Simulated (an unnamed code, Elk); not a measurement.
Deforming AgI

```xyz
2
Lattice="0.0000 3.2365 3.2365 3.2365 0.0000 3.2365 3.2365 3.2365 0.0000" Properties=species:S:1:pos:R:3 pbc="T T T"
Ag    0.0000    0.0000    0.0000
I     4.8548    4.8548    4.8548
```

Atoms are numbered in the order listed.

The cell is COD entry 9008829, as deposited and not checked against the literature; nothing was relaxed. It differs from other determinations.

No spin–orbit coupling, which matters for the heavy atoms here.

Computed with Elk 11.2.3 with local patches, DFT, PBE, all-electron APW+lo, Dirac cores, scalar-relativistic bands.

Sampling and basis: a Γ-centred 7×7×7 k mesh, Fermi–Dirac smearing of 0.0136 eV, R·Kmax = 8 on the mean sphere radius, lmax = 10, no spin polarisation; the unnamed code's LAPW agrees with Elk's plain run of this crystal within 0.15 eV in the gap (where the two part, Elk's levels and gaps are left out).

x, y and z are the Cartesian axes of the cell as listed; fractional coordinates follow a strain, and an engineering shear is twice the off-diagonal strain component.

Vzz stands for the principal value of largest size of the field-gradient tensor, whatever its axis.

Spin–orbit coupling is left out, which moves gradients at and beside heavy atoms by some per cent and at worst by a factor of two.

(1) With this change (atom 1 (Ag) moved by (0.0231, 0.0231, 0.0231) Å), what becomes of the field gradients and gap?

(2) With this change (z strained by +1 % at fixed volume), what becomes of the field gradients and gap?

(3) With this change (x and y strained by +3 %, z held), what becomes of the field gradients and gap?

## Answers

(1) Vzz in 10²¹ V/m²: Ag1 0 → 1.07 (η = 0.00), I2 0 → -1.79 (η = 0.00); gap on the k mesh 1.33 → 1.32 eV.

(2) Vzz in 10²¹ V/m²: Ag1 0 → -0.28 (η = 0.00), I2 0 → 0.95 (η = 0.00); gap on the k mesh 1.33 → 1.32 eV.

(3) Vzz in 10²¹ V/m²: Ag1 0 → 0.51 (η = 0.00), I2 0 → -1.81 (η = 0.00); gap on the k mesh 1.33 → 1.30 eV.

Wall times with 2 atoms in the input: unnamed code, 31 s, on one thread of Arm Neoverse N1 or Intel Xeon Platinum 8259CL (Skylake/Cascade Lake), where recorded. Some hosts were shared with other jobs. The unnamed code was a development build.
